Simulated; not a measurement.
Input and command of a calculation (plane waves; scalar-relativistic PAW potentials unless the input names others):

```yaml
crystal:
  lattice:
    - [6.1263725002, 0.0, 0.0]
    - [0.0, 3.9427857542, 0.0]
    - [0.0, 0.0, 6.2156214853]
  atoms:
    - { symbol: Sn, position: [0.8146196544, 0.75, 0.5985050287] }
    - { symbol: Sn, position: [0.1853803456, 0.25, 0.4014949713] }
    - { symbol: Sn, position: [0.6853803456, 0.25, 0.0985050287] }
    - { symbol: Sn, position: [0.3146196544, 0.75, 0.9014949713] }
    - { symbol: Pd, position: [0.9857434796, 0.75, 0.1828110705] }
    - { symbol: Pd, position: [0.0142565204, 0.25, 0.8171889295] }
    - { symbol: Pd, position: [0.5142565204, 0.25, 0.6828110705] }
    - { symbol: Pd, position: [0.4857434796, 0.75, 0.3171889295] }
  symmetry: { detect: false }
basis:
  ecutwfc: 420
  ecutrho_ratio: 9
kpoints:
  mp_grid: { grid: [6, 10, 6] }
hamiltonian:
  xc: pbe
scf:
  occupations: { method: gaussian, width: 0.1 }
output:
  forces: true
  eigenvalues: true
  stress: true
```

```bash
dft run input.yaml --threads 2 --pin off --max-ram 5120MiB --backend cpu --events-out ev --progress --plain --runs-dir out
```

Abridged log:
```
Pseudopotentials: kind: paw
Pseudopotential: Sn, paw, valence charge 14, recommended cutoff 420 eV (normal)
Pseudopotential: Pd, paw, valence charge 18, recommended cutoff 420 eV (normal)
Functional definition: PBE
Crystal: 8 atoms, lattice volume = 150.138 Å³
Basis set: ecut = 420 eV, 2949 PW (Γ), exchange–correlation on 128×80×128 points (8 copies of the dense FFT grid, shifted against one another)
Bands: 77, of which v1, the nominal top of the filled ones, is band 64 counted from 1 (63 counted from 0)
Symmetry: 1 space group operations
k-points: 184 of 360 (time reversal used)
Initial density: superposition of atomic densities (neutral atoms: chi_scale 0, normalization atom), corrected by the library's trained network
Initial wavefunctions: pseudopotential atomic-orbital guess
Functional: x = pbe(κ = 0.804, μ = 0.21951497), c = pbe(β = 0.06672455)
SCF iter   1: F=—  HF=-51992.219378 eV  |F-HF|=—  |Δ(HF+E_count)|=         —  Δρ=2.18e-3  dr2=2.69e-3  ethr=1.77e-3  ⟨swp⟩=5.8  Hψ=55610  notcnv=0  defer=375
SCF iter   2: F=—  HF=-51992.220996 eV  |F-HF|=—  |Δ(HF+E_count)|=   1.62e-3  Δρ=1.24e-3  dr2=9.66e-4  ethr=2.10e-6  ⟨swp⟩=2.6  Hψ=29273  notcnv=0  defer=400
SCF iter   3: F=—  HF=-51992.221545 eV  |F-HF|=—  |Δ(HF+E_count)|=   5.49e-4  Δρ=1.98e-4  dr2=4.41e-5  ethr=7.55e-7  ⟨swp⟩=2.0  Hψ=18257  notcnv=0  defer=400
SCF iter   4: F=—  HF=-51992.221540 eV  |F-HF|=—  |Δ(HF+E_count)|=   4.27e-6  Δρ=6.98e-5  dr2=5.68e-6  ethr=3.45e-8  ⟨swp⟩=2.5  Hψ=22934  notcnv=0  defer=400
SCF iter   5: F=—  HF=-51992.221541 eV  |F-HF|=—  |Δ(HF+E_count)|=   2.06e-7  Δρ=1.57e-5  dr2=3.81e-7  ethr=4.43e-9  ⟨swp⟩=2.0  Hψ=18375  notcnv=0  defer=400
SCF iter   6: F=-51992.221541 eV  HF=-51992.221541 eV  |F-HF|=5.85e-9  |Δ(HF+E_count)|=  6.04e-10  Δρ=4.17e-6  dr2=3.11e-8  ethr=7.81e-11  ⟨swp⟩=10.0  Hψ=62442  notcnv=0
SCF 1 converged in 6 iterations: F = -51992.221541 eV  dr2 = 3.11e-8
SCF converged after 6 iterations
Free energy (F): -51992.221541 eV
Harris-Foulkes:  -51992.221541 eV  (|F-HF|=5.85e-9)
Internal energy: -51992.212310 eV  (E = F + TS)
E sigma→0 (E₀):  -51992.216925 eV
Entropy (-TS):   -0.009230 eV (-1.154 meV/atom)
Fermi energy:    16.320271 eV
--- Forces (eV/Å), atoms counted from 1 ---
  atom   1  Sn     0.00138367    -0.00000007     0.00127373
  atom   2  Sn    -0.00138385    -0.00000006    -0.00127361
  atom   3  Sn    -0.00138373    -0.00000009     0.00127340
  atom   4  Sn     0.00138389     0.00000028    -0.00127356
  atom   5  Pd    -0.00199164     0.00000005     0.00229073
  atom   6  Pd     0.00199168    -0.00000007    -0.00229083
  atom   7  Pd     0.00199161    -0.00000002     0.00229083
  atom   8  Pd    -0.00199176     0.00000004    -0.00229081
--- Stress (GPa, compression-positive) ---
        7.000339       0.000000       0.000000
        0.000000       6.979717       0.000000
        0.000000       0.000000       6.975259
  P = ⅓ Tr σ = 6.9851 GPa (69.851 kbar)
```

Apart from outputs, empty bands and the relaxation, which only the reference makes, the input differs from a reference run on usual settings in crystal.symmetry: not typed → {"detect": false}; basis.ecutrho_ratio: not typed → 9. The reference, at the same geometry, ended its own course with pressure 6.99 GPa, largest force 0.003 eV/Å, no gap on the mesh. This run converged in 6 SCF iterations with an energy at zero smearing within 0.01 meV/atom of the reference's, pressure 6.99 GPa, largest force 0.003 eV/Å, no gap on the mesh.

The run took 110 s on 2 threads of Arm Neoverse V2, with other jobs on the host, peak memory 1.6 GiB.